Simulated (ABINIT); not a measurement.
Runs of ABINIT 10.8.3 (patched build) on Al2O3. It takes space group R3m (No. 160, trigonal). The conventional cell has a = 3.002 Å, b = 3.002 Å, c = 17.300 Å, α = 90.00°, β = 90.00°, γ = 120.00°. Al (site symmetry 3m) has 5 O at 1.73 to 1.96 Å as nearest neighbours. Al (site symmetry 3m) has 6 O at 1.96 to 1.98 Å as nearest neighbours. Around O (site symmetry 3m) lie 4 Al at 1.96 Å. Around O (site symmetry 3m) lie 4 Al at 1.92 to 1.98 Å. O (site symmetry 3m) is surrounded by 3 Al at 1.73 Å. Measurements of this composition are mostly on another form, of space group No. 167.

```csv
level,potentials or basis,k mesh,cutoff (eV),fine-grid cutoff,gap on the mesh (eV),pressure (GPa),largest force (eV/Å)
PBE,JTH PAW PBE v2.0,10 × 10 × 10,626,1224.51 eV,4.29,7.9,0.08
r2SCAN,JTH PAW PBE v2.0,8 × 8 × 8,762,1360.57 eV,5.08,(c),0.03
PBEsol,JTH PAW PBE v2.0,10 × 10 × 10,626,1224.51 eV,(a),3.7,0.07
LDA,JTH PAW LDA v2.0,10 × 10 × 10,626,1224.51 eV,4.20,-4.4,(b)
```

Alike in all rows: task band structure; no spin polarisation; cell as given; smearing fermi-dirac 0.05 eV.

Q: Fill in the values left out.

A: (a) 4.16; (b) 0.02; (c) 0.4.

Caveats: the atomic spheres overlap; the PAW data sets were made with another functional, which shifts forces and pressure a little (some runs).

Wall-clock times with 5 atoms in the input: LDA band structure, 2.9 min; PBEsol band structure, 3.1 min; PBE band structure, 3.2 min; r2SCAN band structure, 11 min. They ran on one thread of AMD EPYC 9R45 (Zen 5). Launch command: `abinit run.abi > log 2>&1`. The times give a sense of scale, and aren't a controlled comparison. The hosts were shared, so the times are rough.
